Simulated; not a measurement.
## Varying the input for Pt$_{2}$W

The reference input for the program (plane-wave DFT with PAW):

```yaml
crystal:
  lattice:
    - [-1.38636625, 1.98220299, 4.153262805]
    - [1.38636625, -1.98220299, 4.153262805]
    - [1.38636625, 1.98220299, -4.153262805]
  atoms:
    - { symbol: Pt, position: [0.6632247, 0.6632247, 0.0] }
    - { symbol: Pt, position: [0.3367753, 0.3367753, 0.0] }
    - { symbol: W, position: [0.0, 0.0, 0.0] }
basis:
  ecutwfc: 420
kpoints:
  mp_grid: { grid: [6, 6, 6] }
hamiltonian:
  xc: pbe
scf:
  occupations: { method: gaussian, width: 0.1 }
output:
  forces: true
  stress: true
  eigenvalues: true
```

Command:

```bash
dft run input.yaml --threads 1 --pin off --max-ram 1331MiB --backend cpu --events-out ev --progress --plain --runs-dir out
```

The run converges in 6 SCF iterations on 46 irreducible k-points: pressure 4.52 GPa, largest force 0.074 eV/Å, no gap.

The inputs are trials, many of them unsound on purpose. Their numbers show the effect of the settings and aren't properties of the material. Each trial's input is given as a difference from the reference's; energies are extrapolated to zero smearing where there is one, and pressure is positive in compression. Charged cells sit in a uniform background, and their pressures hang on that convention.

**Question.** Trial 1:

```diff
 scf:
+  max_iter: 64
+magnetization:
+  spin_polarized: true
+  per_species: { Xx: 2.0 }
```

What does the program give?

**Answer.** The program refuses the input:

```text
Error: YAML parse error: error: line 25 column 18: `Xx` is not an element symbol (H … Og, case-exact)
```

**Question.** Trial 2:

```diff
 basis:
-  ecutwfc: 420
+  ecutwfc: "23 Ha"
 scf:
-  occupations: { method: gaussian, width: 0.1 }
+  occupations: { method: methfessel_paxton, width: "0.02 Ry" }
```

How does this run end?

**Answer.** The run converges in 6 SCF iterations on 46 irreducible k-points: energy 2.22 meV per atom below the reference, pressure 4.47 GPa, largest force 0.079 eV/Å, no gap.

**Question.** Trial 3:

```diff
 basis:
-  ecutwfc: 420
+  ecutwfc: 170
```

What happens?

**Answer.** The run converges in 8 SCF iterations on 46 irreducible k-points: energy 22.48 eV per atom above the reference, pressure -58.70 GPa (unreliable at so low a cutoff), largest force 0.014 eV/Å (unreliable too), no gap. It warns that the cutoff lies under the recommended one, 420 eV for these potentials.

**Question.** Trial 4:

```diff
 basis:
-  ecutwfc: 420
+  ecutwfc: 540
```

What happens?

**Answer.** The run converges in 6 SCF iterations on 46 irreducible k-points: energy 1.66 meV per atom below the reference, pressure 4.50 GPa, largest force 0.073 eV/Å, no gap.

**Question.** Trial 5:

```diff
+total_charge: -40
 basis:
-  ecutwfc: 420
+  ecutwfc: 260
 kpoints:
-  mp_grid: { grid: [6, 6, 6] }
+  mp_grid: { grid: [7, 5, 5] }
 scf:
-  occupations: { method: gaussian, width: 0.1 }
+  occupations: { method: tetrahedron_uncorrected }
+  max_iter: 76
 output:
-  forces: true
+  forces: false
```

What happens?

**Answer.** The run converges in 9 SCF iterations on 88 irreducible k-points: pressure 999 GPa (with the neutralising background of the charged cell), no gap. It warns that the printed bands weren't solved further after the SCF; that the cutoff lies under the recommended one, 420 eV for these potentials; that the mesh lowers the symmetry.

**Question.** Trial 6:

```diff
 scf:
-  occupations: { method: gaussian, width: 0.1 }
+  occupations: { method: fermi_dirac, width: 0.34 }
+  mixing: { algorithm: msr1 }
+  max_iter: 54
+md:
+  n_steps: 4
+  timestep: 1.0
+  ensemble: nvt_langevin
```

What does the program give?

**Answer.** The program refuses the input:

```text
Error: invalid value for `md.temperature`: is required — the nvt_* ensembles, npt_langevin and the maxwell_boltzmann velocity draw need a target temperature in K
```

Next try, with these keys changed back:

```diff
-md:
-  n_steps: 4
-  timestep: 1.0
-  ensemble: nvt_langevin
```

The run converges in 6 SCF iterations on 46 irreducible k-points: energy 9.75 meV per atom above the reference (the smearing is far too wide for the extrapolation to zero width), pressure 6.37 GPa, largest force 0.118 eV/Å, no gap.

**Question.** Trial 7 (origin moved):

```diff
 crystal:
   atoms:
-    - { symbol: Pt, position: [0.6632247, 0.6632247, 0.0] }
-    - { symbol: Pt, position: [0.3367753, 0.3367753, 0.0] }
-    - { symbol: W, position: [0.0, 0.0, 0.0] }
+    - { symbol: Pt, position: [0.9682247, 1.1702247, 0.594] }
+    - { symbol: Pt, position: [0.6417753, 0.8437753, 0.594] }
+    - { symbol: W, position: [0.305, 0.507, 0.594] }
+total_charge: 0.25
 basis:
-  ecutwfc: 420
+  ecutwfc: 410
 kpoints:
-  mp_grid: { grid: [6, 6, 6] }
+  mp_grid: { grid: [4, 4, 4] }
 scf:
-  occupations: { method: gaussian, width: 0.1 }
+  occupations: { method: gaussian, width: 0.0017 }
+  mixing: { algorithm: msr1 }
+  initial_density: { chi_scale: 0, normalization: atom }
+  max_iter: 67
 output:
-  forces: true
+  forces: false
```

How does this run end?

**Answer.** The run converges in 11 SCF iterations on 18 irreducible k-points: pressure 5.51 GPa (with the neutralising background of the charged cell), no gap. It warns that the cutoff lies under the recommended one, 420 eV for these potentials.

**Question.** Trial 8:

```diff
 basis:
-  ecutwfc: 420
+  ecutwfc: "39 Ry"
```

How does this run end?

**Answer.** The run converges in 6 SCF iterations on 46 irreducible k-points: energy 1.64 meV per atom below the reference, pressure 4.50 GPa, largest force 0.073 eV/Å, no gap.

Timing: 8 of the runs behind this (PBE single point; inputs of 3 atoms) took 3.4 to 19 s of wall time each (median 6.4 s), on one thread (processor not recorded). The program was a development build.
